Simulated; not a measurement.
Crystal: SiO2.

```xyz
9
Lattice="3.9756 2.2953 2.6165 -3.9756 2.2953 2.6165 0.0000 -4.5906 2.6165" Properties=species:S:1:pos:R:3 pbc="T T T"
Si   -0.8574   -1.4851    3.9248
Si   -0.8574    1.4851    3.9248
Si    1.7148    0.0000    3.9248
O    -1.3237    2.2953    2.6165
O     2.6496   -0.0013    2.6165
O    -1.3259   -2.2940    2.6165
O     0.7574    1.3118    3.9248
O     0.7574   -1.3118    3.9248
O    -1.5148    0.0000    3.9248
```

The cell comes from a database or a generator and needn't be the stable form of this composition.

```yaml
Program: an electronic-structure code
Task: single point
Functional: PBE
Potentials_or_basis: built-in PAW
Cutoff: "420 eV (not typed: the program's choice for these potentials)"
k_mesh: 5 × 5 × 5
Occupations: fermi-dirac, width 0.05 eV
Spin: no spin polarisation
```

On this cell: pressure 4.1 GPa; largest force 0.421 eV/Å; band gap on the k mesh 5.71 eV, indirect (least direct gap 5.73 eV).

The same run follows on a disturbed copy (atoms moved at random, drawn with an rms of 0.05 Å):

```
Si O
1.0
     3.97557    2.29530    2.61654
    -3.97557    2.29530    2.61654
     0.00000   -4.59060    2.61654
Si O
3 6
Direct
  0.29809 0.51104 0.71716
  0.50199 0.72280 0.28192
  0.72500 0.28199 0.50598
  0.32883 0.66441 0.99771
  0.65689 0.99418 0.31737
  0.00316 0.33678 0.66226
  0.69334 0.49740 0.31900
  0.49368 0.31114 0.69276
  0.31652 0.69124 0.50483
```

Question: What does the disturbed cell give?

Answer: The energy moves by +57.1 meV/atom; pressure 5.8 GPa; largest force 4.349 eV/Å; band gap on the k mesh 5.64 eV, indirect (least direct gap 5.70 eV).

Forces in eV/Å, atoms in the order of the input:
```
Si  -0.452 -1.590 -2.324
Si   2.220 -2.256 -2.523
Si  -1.516 -0.476 -1.926
O   -0.522 -0.933  1.390
O   -1.391  1.527  3.828
O    1.269 -0.038  1.560
O   -1.262  1.126 -0.152
O    2.872  0.662  0.095
O   -1.218  1.978  0.053
```

Stress tensor (GPa, compression positive):
```
 4.21 -2.70 -0.33
-2.70  6.56  0.71
-0.33  0.71  6.57
```

Caveats: odd divisions of the mesh miss points on the zone boundary, where band edges often lie, so the gap on the mesh can be too wide.

A k mesh can miss the band edges.

Of two timed runs behind this (PBE single point; inputs of 9 atoms), the shorter took 2.5 s of wall time and the longer 12 s, on 4 threads of Arm Neoverse V1. Launch command: `dft run input.yaml --threads 4 --pin off --max-ram 11264MiB --backend cpu --events-out ev --progress --plain --runs-dir out`. The hosts were shared, and the program was a development build.
